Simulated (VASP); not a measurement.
# SnO2 (P1) in VASP: atomic charges with PBE+dDsC

Aim: the atomic charges of SnO2 with PBE+dDsC.

Everything below comes from runs of VASP 6.6.1. Logs are shortened: lines on timing, memory, paths and dates and some standing lists are left out, and cuts for length are marked.

## (1) The cell of the first run

The typed cell holds 6 atoms: a = 3.640 Å, b = 3.640 Å, c = 6.305 Å, α = 73.22°, β = 73.22°, γ = 60.00°.

The cell comes from a database or a generator and needn't be the stable form of this composition.

## (2) Atomic charges, PBE+dDsC, spin-orbit coupling, no magnetisation (all Sn atoms moved 0.8 Å in one direction)

The input, INCAR:

```
SYSTEM = SnO2
ALGO     = Normal         ! electronic algorithm
EDIFF    = 1E-7           ! SCF threshold, eV
ENCUT    = 500            ! plane-wave cutoff, eV
GGA      = PE             ! functional
GGA_COMPAT= .False.      
ISIF     = 2              ! what is computed and relaxed
ISMEAR   = -5             ! smearing method
IVDW     = 4              ! dispersion correction
LASPH    = .True.         ! aspherical terms in the spheres
LCHARG   = .False.        ! write CHGCAR
LORBIT   = 11             ! projections on sites
LREAL    = .False.        ! projectors in reciprocal space
LSORBIT  = .True.         ! spin-orbit coupling
LWAVE    = .False.        ! write WAVECAR
MAGMOM   = 0 0 0 0 0 0 0 0 0 0 0 0 0 0 0 0 0 0 ! initial moments
NELM     = 60             ! most SCF steps
PREC     = Accurate       ! precision mode
SIGMA    = 0.05           ! smearing width, eV
```

The input, KPOINTS:

```
k-points
0
Gamma
  7 7 4
  0 0 0
```

The input, POSCAR:

```
SnO2
1.0
    0.0000000000     -2.5741500000     -2.5741500000
   -2.5741500000      0.0000000000     -2.5741500000
    2.5741500000      2.5741500000     -5.1483000000
Sn O
2 4
Cartesian
   -0.3918177554     -0.3534523921     -5.0708744846
    2.1823322446      2.2206976079     -5.0708744846
    1.4829838777      1.4638011832     -3.8999377706
   -1.0911661223     -1.1103488168     -3.8999377706
    1.4829838777      1.4638011832     -6.4740877706
   -1.0911661223     -1.1103488168     -6.4740877706
```

Potentials or basis: VASP PAW PBE potentials, release 64 (Sn, O).

Started as:

```bash
cat potpaw_PBE.64/Sn/POTCAR potpaw_PBE.64/O/POTCAR > POTCAR
mpirun -np 1 vasp_ncl > vasp.out
```

OUTCAR:

```text
SYSTEM = SnO2
   EDIFF = 1E-7
   ENCUT = 500
   GGA = PE
   ISIF = 2
   ISMEAR = -5
   IVDW = 4
   LASPH = .True.
   LORBIT = 11
   LREAL = .False.
   LSORBIT = .True.
   NELM = 60
   PREC = Accurate
  IVDW =   4

 ion  position               nearest neighbor table
   1  0.557  0.572  0.420-   4 1.56   6 1.74   6 2.27   6 2.34   3 2.40   3 2.46   3 2.86   2 3.64
                             2 3.64   2 3.64   2 3.64   2 3.64   2 3.64
   2  0.057  0.072  0.920-   3 1.56   5 1.74   5 2.27   5 2.34   4 2.40   4 2.46   4 2.86   1 3.64
                             1 3.64   1 3.64   1 3.64   1 3.64   1 3.64
   3  0.096  0.089  0.665-   2 1.56   1 2.40   1 2.46   1 2.86
   4  0.596  0.589  0.165-   1 1.56   2 2.40   2 2.46   2 2.86
   5  0.346  0.339  0.915-   2 1.74   2 2.27   2 2.34
   6  0.846  0.839  0.415-   1 1.74   1 2.27   1 2.34

  LATTYP: Found a trigonal (rhomboedric) cell.
 ALAT       =     6.3053540214
 COS(alpha) =     0.8333333333

  Lattice vectors:

 A1 = (   2.5741500000,   5.1483000000,  -2.5741500000)
 A2 = (   5.1483000000,   2.5741500000,  -2.5741500000)
 A3 = (   2.5741500000,   2.5741500000,  -5.1483000000)

Analysis of symmetry for initial positions (statically):
=====================================================================
 Subroutine PRICEL returns following result:

  LATTYP: Found a face centered cubic cell.
 ALAT       =     5.1483000000
[... 12 lines left out ...]
 Subroutine GETGRP returns: Found  1 space group operations
 (whereof  1 operations were pure point group operations)
 out of a pool of 12 trial point group operations.

The static configuration has the point symmetry C_1 .

Analysis of symmetry for dynamics (positions and initial velocities):
=====================================================================
 Subroutine PRICEL returns following result:

  LATTYP: Found a face centered cubic cell.
 ALAT       =     5.1483000000
[... 12 lines left out ...]
 Subroutine GETGRP returns: Found  1 space group operations
 (whereof  1 operations were pure point group operations)
 out of a pool of 12 trial point group operations.

The dynamic configuration has the point symmetry C_1 .

Analysis of structural, dynamic, and magnetic symmetry:
=====================================================================
 Subroutine PRICEL returns following result:

[... 1267 lines left out ...]
      direct lattice vectors                 reciprocal lattice vectors
     0.000000000 -2.574150000 -2.574150000     0.097119437 -0.291358312 -0.097119437
    -2.574150000  0.000000000 -2.574150000    -0.291358312  0.097119437 -0.097119437
     2.574150000  2.574150000 -5.148300000     0.097119437  0.097119437 -0.097119437

 POSITION                                       TOTAL-FORCE (eV/Angst)
 -----------------------------------------------------------------------------------
     -0.39182     -0.35345     -5.07087        11.436244     12.215764     -7.274944
      2.18233      2.22070     -5.07087        11.436244     12.215764     -7.274944
      1.48298      1.46380     -3.89994        -8.172735     -8.821151     13.577119
     -1.09117     -1.11035     -3.89994        -8.172735     -8.821151     13.577119
      1.48298      1.46380     -6.47409        -3.263509     -3.394613     -6.302174
     -1.09117     -1.11035     -6.47409        -3.263509     -3.394613     -6.302174
 -----------------------------------------------------------------------------------
    total drift:                                0.000068     -0.000588      0.000073

  FREE ENERGIE OF THE ION-ELECTRON SYSTEM (eV)
  ---------------------------------------------------
  free  energy   TOTEN  =       -27.5407547359 eV

  energy  without entropy=      -27.5407547359  energy(sigma->0) =      -27.54075474

 Spin-Orbit-Coupling matrix elements

 Ion:    1  E_soc:     -0.0522407
 l=   1
     0.0000000    -0.0088869    -0.0070020
    -0.0088869     0.0000000    -0.0088785
    -0.0070020    -0.0088785     0.0000000
 l=   2
     0.0000000    -0.0000454     0.0000000    -0.0000414    -0.0002166
    -0.0000454     0.0000000    -0.0003826    -0.0001238    -0.0001016
     0.0000000    -0.0003826     0.0000000    -0.0003531     0.0000000
    -0.0000414    -0.0001238    -0.0003531     0.0000000    -0.0000885
    -0.0002166    -0.0001016     0.0000000    -0.0000885     0.0000000
 l=   3
     0.0000000     0.0000000     0.0000000     0.0000000     0.0000000     0.0000000     0.0000000
     0.0000000     0.0000000     0.0000000     0.0000000     0.0000000     0.0000000     0.0000000
     0.0000000     0.0000000     0.0000000     0.0000000     0.0000000     0.0000000     0.0000000
     0.0000000     0.0000000     0.0000000     0.0000000     0.0000000     0.0000000     0.0000000
[... 89 lines left out ...]
 l=   2
     0.0000000     0.0000000     0.0000000     0.0000000     0.0000000
     0.0000000     0.0000000     0.0000000     0.0000000     0.0000000
     0.0000000     0.0000000     0.0000000     0.0000000     0.0000000
     0.0000000     0.0000000     0.0000000     0.0000000     0.0000000
     0.0000000     0.0000000     0.0000000     0.0000000     0.0000000
 l=   3
     0.0000000     0.0000000     0.0000000     0.0000000     0.0000000     0.0000000     0.0000000
     0.0000000     0.0000000     0.0000000     0.0000000     0.0000000     0.0000000     0.0000000
     0.0000000     0.0000000     0.0000000     0.0000000     0.0000000     0.0000000     0.0000000
     0.0000000     0.0000000     0.0000000     0.0000000     0.0000000     0.0000000     0.0000000
     0.0000000     0.0000000     0.0000000     0.0000000     0.0000000     0.0000000     0.0000000
     0.0000000     0.0000000     0.0000000     0.0000000     0.0000000     0.0000000     0.0000000
     0.0000000     0.0000000     0.0000000     0.0000000     0.0000000     0.0000000     0.0000000

 total charge

# of ion       s       p       d       tot
------------------------------------------
    1        1.243   2.244   1.186   4.674
    2        1.243   2.244   1.186   4.674
    3        1.610   3.696   0.000   5.307
    4        1.610   3.696   0.000   5.307
    5        1.585   3.559   0.000   5.144
    6        1.585   3.559   0.000   5.144
--------------------------------------------------
tot          8.877  18.998   2.373  30.247

 magnetization (x)

# of ion       s       p       d       tot
------------------------------------------
    1        0.000   0.000   0.000   0.000
    2        0.000   0.000   0.000   0.000
    3        0.000  -0.000   0.000  -0.000
    4        0.000  -0.000   0.000  -0.000
    5        0.000  -0.000   0.000  -0.000
    6        0.000  -0.000   0.000  -0.000
--------------------------------------------------
tot          0.000  -0.000   0.000   0.000

 magnetization (y)

# of ion       s       p       d       tot
------------------------------------------
    1       -0.000  -0.000   0.000  -0.000
    2       -0.000  -0.000   0.000  -0.000
    3        0.000  -0.000   0.000   0.000
    4        0.000  -0.000   0.000   0.000
    5       -0.000   0.000   0.000  -0.000
    6       -0.000   0.000   0.000  -0.000
--------------------------------------------------
tot         -0.000   0.000   0.000   0.000

 magnetization (z)

# of ion       s       p       d       tot
------------------------------------------
    1        0.000   0.000   0.000   0.000
    2        0.000   0.000   0.000   0.000
    3       -0.000  -0.000   0.000  -0.000
    4       -0.000  -0.000   0.000  -0.000
    5       -0.000  -0.000   0.000  -0.000
    6       -0.000  -0.000   0.000  -0.000
--------------------------------------------------
tot         -0.000  -0.000   0.000  -0.000
```

stdout:

```text
POSCAR found type information on POSCAR SnO
 POSCAR found :  2 types and       6 ions
 scaLAPACK will be used
 LDA part: xc-table for (Slater+PW92), standard interpolation
 -----------------------------------------------------------------------------
[... 41 lines left out ...]
 soft         electrons   31.1960371612179
 total        electrons   32.0107591965041
 augmentation electrons -7.090362887039713E-009
 soft         electrons  6.915087686166434E-009
 total        electrons -1.752752008732793E-010
 augmentation electrons  3.798437359160402E-009
 soft         electrons -3.719517655962100E-009
 total        electrons  7.891970319830116E-011
 augmentation electrons -5.921057952680470E-009
 soft         electrons  5.750285581029857E-009
 total        electrons -1.707723716506135E-010
 translations:           2           2           1
```

Wall time 12 min (1 thread of AMD EPYC 9R45 (Zen 5), shared host); peak memory 0.78 GiB.

Results:

```yaml
Free_energy: -27.5408 eV
Pressure: 60.9 GPa
Largest_force: 18.247 eV/Å
Valence_electrons_inside_the_program's_atomic_spheres: Sn 4.67; O 5.31, 5.14
Hirshfeld_charges: Sn +0.93; O -0.50, -0.43 e
Dispersion_energy_per_atom: -0.216 eV
```

Forces in eV/Å, atoms in the order of the input:
```
Sn  11.436 12.216 -7.275
Sn  11.436 12.216 -7.275
O   -8.173 -8.821 13.577
O   -8.173 -8.821 13.577
O   -3.264 -3.395 -6.302
O   -3.264 -3.395 -6.302
```

Caveat: the pressure on the cell as given is tens of GPa; forces of over 1 eV/Å show positions far from the minimum, so gaps and moduli don't describe the material at rest.
